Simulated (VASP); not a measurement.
# Ti3AlN: atomic charges with PW91+D4

Crystal: Ti3AlN.

```
CELL_PARAMETERS angstrom
4.11701 0.00000 0.00000
0.00000 4.11701 0.00000
0.00000 0.00000 4.11701
ATOMIC_POSITIONS crystal
Ti 0.00000 0.50000 0.50000
Ti 0.50000 0.50000 0.00000
Ti 0.50000 0.00000 0.50000
Al 0.00000 0.00000 0.00000
N 0.50000 0.50000 0.50000
```

The cell comes from a database or a generator and needn't be the stable form of this composition.

```json
{
 "Program": "VASP 6.6.1",
 "Task": "atomic charges",
 "Functional": "PW91",
 "Dispersion": "D4",
 "Potentials or basis": "VASP PAW PBE potentials, release 64 (Ti_sv, Al, N)",
 "Cutoff": "520 eV",
 "k mesh": "7 × 7 × 7",
 "Occupations": "gaussian, width 0.1 eV",
 "Spin": "no spin polarisation",
 "Further INCAR settings": "ALGO = Normal; EDIFF = 1e-07"
}
```

The pressure is -1.4 GPa, the band gap on the k mesh is none (metal or under the smearing width) and the valence electrons inside the program's atomic spheres are Ti 10.36; Al 0.82; N 3.78. The dispersion energy per atom is -0.218 eV.

Levels at points of the mesh, in eV from the Fermi level:
```csv
k point,band 19,band 20,band 21,band 22,band 23,band 24,band 25,band 26
"(0.00, 0.00, 0.00)",-2.07,-1.79,-1.79,-1.79,1.21,1.21,1.21,1.60
```

It took 33 s on 1 thread of Intel(R) Xeon(R) 6975P-C (Granite Rapids), on a shared host, peak memory 0.18 GiB.

Caveat: the PAW data sets were made with another functional, which shifts forces and pressure a little; pairwise dispersion overbinds metals, which lowers pressure and volume.
